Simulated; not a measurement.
IrO2:

```
CELL_PARAMETERS angstrom
4.90337 0.00000 0.00000
0.00000 4.90337 0.00000
0.00000 0.00000 4.90337
ATOMIC_POSITIONS crystal
Ir 0.00000 0.00000 0.00000
Ir 0.00000 0.50000 0.50000
Ir 0.50000 0.00000 0.50000
Ir 0.50000 0.50000 0.00000
O 0.34987 0.34987 0.34987
O 0.65013 0.84987 0.15013
O 0.15013 0.65013 0.84987
O 0.84987 0.15013 0.65013
O 0.65013 0.65013 0.65013
O 0.34987 0.15013 0.84987
O 0.84987 0.34987 0.15013
O 0.15013 0.84987 0.34987
```

Measurements of this composition are mostly on another form, of space group No. 136.

Base run:

| Quantity | Value |
| --- | --- |
| Program | unnamed code |
| Functional | PBEsol |
| Potentials or basis | built-in PAW |
| Cutoff | 420 eV (not typed: the program's choice for these potentials) |
| k mesh | 5 × 5 × 5 |
| Occupations | fermi-dirac, width 0.05 eV |
| Spin | no spin polarisation |
| Hubbard terms | Ir d U = 5 eV |

Its results: band gap on the k mesh none (metal or under the smearing width); pressure -4.8 GPa; largest force 0.130 eV/Å.

Q: After a change of settings the same cell gave: band gap on the k mesh none (metal or under the smearing width); pressure -7.3 GPa; largest force 0.013 eV/Å. Which change was it?
A. hubbard terms from Ir d U = 5 eV to Ir d U = 2 eV
B. functional from PBEsol to PBE; hubbard terms from Ir d U = 5 eV to none; hubbard projectors from ortho-atomic (the default) to none
C. hubbard terms from Ir d U = 5 eV to Ir d U = 4 eV

A: A.

Caveats: U without spin polarisation on a metal has little footing; the PAW data sets come from PBE, with cores solved anew for the run's functional, which leaves a small shift of forces and pressure.

Wall time of the runs with 12 atoms in the input: PBEsol single point, 1.9 s; PBEsol+U single point (6 runs), 2.9 to 3.5 s each; PBE band structure, 13 s. They ran on 4 threads of Arm Neoverse V1. Launch command: `dft run input.yaml --threads 4 --pin off --max-ram 11264MiB --backend cpu --events-out ev --progress --plain --runs-dir out`. The times give a sense of scale, and aren't a controlled comparison. The hosts were shared, so the times are rough. The program was a development build.
